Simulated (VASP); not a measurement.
A calculation with VASP 6.6.1 of TaSe2 (ASE script, structure typed inline):

Contents of run.py:

```python
from ase import Atoms
from ase.calculators.vasp import Vasp
from ase.dft.bandgap import bandgap

atoms = Atoms(
    ['Ta', 'Se', 'Se'],
    cell=[[3.5098476785, 0.0, 0.0], [-1.7549238393, 3.039617253, 0.0], [0.0, 0.0, 6.59959885]],
    scaled_positions=[[0.0, 0.0, 0.0], [0.3333333333, 0.6666666667, 0.24660727], [0.6666666667, 0.3333333333, 0.75339273]],
    pbc=True,
)
calc = Vasp(
    directory='calc',
    xc='pbesol',
    pp='PBE',
    setups='minimal',
    prec='Accurate',
    encut=500,
    ediff=1e-06,
    ismear=0,
    sigma=0.05,
    lreal=False,
    lasph=True,
    nelm=100,
    algo='Normal',
    isif=2,
    lwave=False,
    lcharg=False,
    kpts=[9, 9, 4],
    gamma=True,
    nbands=16,
)
atoms.calc = calc

print('energy (eV):', atoms.get_potential_energy())
print('free energy (eV):', atoms.get_potential_energy(force_consistent=True))
print('forces (eV/A):')
print(atoms.get_forces())
print('stress (eV/A^3, Voigt):', atoms.get_stress())
print('Fermi level (eV):', calc.get_fermi_level())
gap, top, bottom = bandgap(calc)
print('band gap (eV):', gap, 'from (spin, k, band)', top, 'to', bottom)
```

Potentials or basis: VASP PAW PBE potentials, release 64 (Ta, Se).

Command:

```console
$ python run.py
```

The cell is a database's computed one.

Problem. Write the same calculation in another form: native input, structure from a POSCAR.

Solution. As run:

File INCAR:

```
PREC = Accurate ; ENCUT = 500
EDIFF = 1E-6 ; ISMEAR = 0
SIGMA = 0.05 ; LREAL = False
LASPH = True ; NELM = 80
ALGO = Normal ; ISIF = 2
LWAVE = False ; LCHARG = False
GGA = PS ; NBANDS = 16
```

File KPOINTS:

```
regular mesh
0
Gamma
  9 9 4
```

POSCAR

```
TaSe2
1.0
    3.5098476785      0.0000000000      0.0000000000
   -1.7549238393      3.0396172530      0.0000000000
    0.0000000000      0.0000000000      6.5995988500
Ta Se
1 2
Cartesian
    0.0000000000      0.0000000000      0.0000000000
   -0.0000000002      2.0264115021      1.6275090555
    1.7549238394      1.0132057509      4.9720897945
```

Potentials or basis: VASP PAW PBE potentials, release 64 (Ta, Se).

The run is started by

```bash
$ cat potpaw_PBE.64/Ta/POTCAR potpaw_PBE.64/Se/POTCAR > POTCAR
$ mpirun -np 1 vasp_std > vasp.out
```

Both were run:

|  | ASE script, structure typed inline | native input, structure from a POSCAR |
| --- | --- | --- |
| Pressure | -2.9 GPa | -2.9 GPa |
| Largest force | 0.015 eV/Å | 0.015 eV/Å |
| Band gap on the k mesh | none (metal or under the smearing width) | none (metal or under the smearing width) |

Keys that steer only the numerical path or the files written may differ.

Caveat: the PAW data sets were made with another functional, which shifts forces and pressure a little; this functional lacks dispersion, which binds the layers, so the pressure and a relaxed spacing across them are unreliable.

Of two timed runs behind this (PBEsol single point; inputs of 3 atoms), the shorter needed 46 s of wall time and the longer 53 s, on one MPI rank of Intel Xeon Platinum 8375C (Ice Lake). The hosts were shared with other jobs, which can slow a run.
